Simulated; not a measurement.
**PbS: what changed settings do**

All trials start from this input:

```yaml
crystal:
  lattice:
    - [2.9838607981, -2.98289387, 0.0]
    - [2.9838607981, 2.98289387, 0.0]
    - [-1.0986781904, 0.0, 11.1678408944]
  atoms:
    - { symbol: Pb, position: [0.22636538, 0.22636538, 0.37221101] }
    - { symbol: Pb, position: [0.77363462, 0.77363462, 0.62778899] }
    - { symbol: S, position: [0.72951205, 0.72951205, 0.38973238] }
    - { symbol: S, position: [0.27048795, 0.27048795, 0.61026762] }
basis:
  ecutwfc: 420
kpoints:
  mp_grid: { grid: [4, 4, 2] }
hamiltonian:
  xc: pbe
scf:
  occupations: { method: gaussian, width: 0.1 }
output:
  forces: true
  stress: true
  eigenvalues: true
```

Command:

```bash
dft run input.yaml --threads 1 --pin off --max-ram 1331MiB --backend cpu --events-out ev --progress --plain --runs-dir out
```

The run converges in 7 SCF iterations on 14 irreducible k-points: pressure 0.46 GPa, largest force 0.132 eV/Å, gap on the sampled k-points 2.05 eV.

These settings were drawn at random to show what each does; none of the numbers is a converged property of the crystal. Each trial's input is given as a difference from the reference's; energies are extrapolated to zero smearing where there is one, and pressure is positive in compression. Charged cells sit in a uniform background, and their pressures hang on that convention.

Trial 1:

```diff
 crystal:
   atoms:
-    - { symbol: Pb, position: [0.22636538, 0.22636538, 0.37221101] }
-    - { symbol: Pb, position: [0.77363462, 0.77363462, 0.62778899] }
-    - { symbol: S, position: [0.72951205, 0.72951205, 0.38973238] }
-    - { symbol: S, position: [0.27048795, 0.27048795, 0.61026762] }
+    - { symbol: Pb, position: [0.2657587126, 0.2620533359, 0.3649056695] }
+    - { symbol: Pb, position: [0.780395798, 0.7714311859, 0.6144687437] }
+    - { symbol: S, position: [0.7267984898, 0.7095693422, 0.3849970263] }
+    - { symbol: S, position: [0.2118335848, 0.286970022, 0.6119808707] }
+total_charge: 43
 basis:
+  ecutrho_ratio: 6
 kpoints:
-  mp_grid: { grid: [4, 4, 2] }
+  mp_grid: { kspacing: 1.2 }
 hamiltonian:
+  dispersion: vdw-df
 scf:
+  max_iter: 30
+  convergence: { dr2_threshold: "1e-8 eV" }
```

The program refuses the input:

```text
Error: YAML parse error: error: line 19 column 15: hamiltonian.dispersion: `vdw-df` is not `none`, `rvv10`, `d3bj`, `d3bjatm`, `d4` or a map `{method: …, s8: …, a1: …, a2_bohr: …}` (numbers without units, a2 in bohr) or `{method: …, functional: …}`
```

Next try, with these keys changed back:

```diff
 hamiltonian:
-  dispersion: vdw-df
```

The program refuses the input:

```text
Error: inconsistent input (total_charge): 43 leaves -3.000 electrons of the 40 valence electrons — a charged cell must keep at least one electron
```

Next try, with these keys changed back:

```diff
-total_charge: 43
```

The run converges in 8 SCF iterations on 4 irreducible k-points: energy 209 meV per atom above the reference, pressure 2.04 GPa, largest force 1.229 eV/Å, gap on the sampled k-points 1.63 eV. It warns that the SCF threshold is loose for the stress.

Trial 2:

```diff
 basis:
-  ecutwfc: 420
+  ecutwfc: "26 Ry"
 scf:
+  n_extra_bands: 12
```

The run converges in 7 SCF iterations on 14 irreducible k-points: energy 1.02 meV per atom above the reference, pressure 0.47 GPa, largest force 0.132 eV/Å, gap on the sampled k-points 2.05 eV. It warns that the cutoff lies under the recommended one, 420 eV for these potentials.

Trial 3:

```diff
 basis:
-  ecutwfc: 420
+  ecutwfc: 350
 kpoints:
-  mp_grid: { grid: [4, 4, 2] }
+  mp_grid: { kspacing: 1.5 }
 scf:
+  eigensolver: { real_solve: false }
+  max_iter: 84
```

The run converges in 8 SCF iterations on 1 irreducible k-point: energy 90.1 meV per atom above the reference, pressure 1.92 GPa, largest force 2.640 eV/Å, gap on the sampled k-points 1.87 eV. It warns that the cutoff lies under the recommended one, 420 eV for these potentials.

Trial 4:

```diff
-basis:
-  ecutwfc: 420
+basis: {}
 hamiltonian:
-  xc: pbe
+  xc: blyp
```

The run converges in 7 SCF iterations on 14 irreducible k-points: pressure 2.13 GPa, largest force 0.468 eV/Å, gap on the sampled k-points 1.98 eV. Forces of BLYP on these PAW sets can be off by 10 %.